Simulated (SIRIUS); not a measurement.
# RbH under changes of volume

One of the cells (27.503 Å³/atom); the others are scaled copies at fixed shape and fractional positions:

```
Rb H
1.0
     0.00000    3.01850    3.01850
     3.01850    0.00000    3.01850
     3.01850    3.01850    0.00000
Rb H
1 1
Cartesian
  0.0000 0.0000 0.0000
  3.0185 3.0185 3.0185
```

* Program: SIRIUS 7.12.0
* Functional: LDA
* Potentials or basis: all-electron FP-LAPW
* Cutoff: 168 eV
* Basis: apw+lo standard
* k mesh: 8 × 8 × 8
* Occupations: fermi-dirac, width 0.05 eV
* Spin: no spin polarisation

```csv
volume (Å³/atom),energy over the lowest point (meV/atom),gap on the mesh (eV)
25.852,0.00,2.49
26.402,3.35,2.51
26.953,6.55,2.52
27.503,?,?
28.053,16.32,2.54
28.603,22.64,2.55
29.153,29.23,2.56
```

Q: What does the run at 27.503 Å³/atom give?

A: Energy over the lowest point 12.13 meV/atom; gap on the mesh 2.53 eV.

Worked out: A Birch-Murnaghan fit of order 3 (a polynomial in V^(-2/3)) to the other rows has no minimum within the range. It gives 11.19 meV/atom at 27.503 Å³/atom, against the run's 12.13. A straight line through the other rows of the gap, of slope 0.554 eV per unit of ln V (its deformation potential), gives 2.53 eV, against the run's 2.53.

Energies are extrapolated to zero smearing.

A mesh can miss the band edges. Spin-orbit coupling on Rb is left out.

Run times: 7 timed runs behind this (LDA equation of state; inputs of 2 atoms) took 41 to 52 s of wall time each (median 49 s), on one thread of Arm Neoverse V1. The hosts were shared with other jobs, which can slow a run.
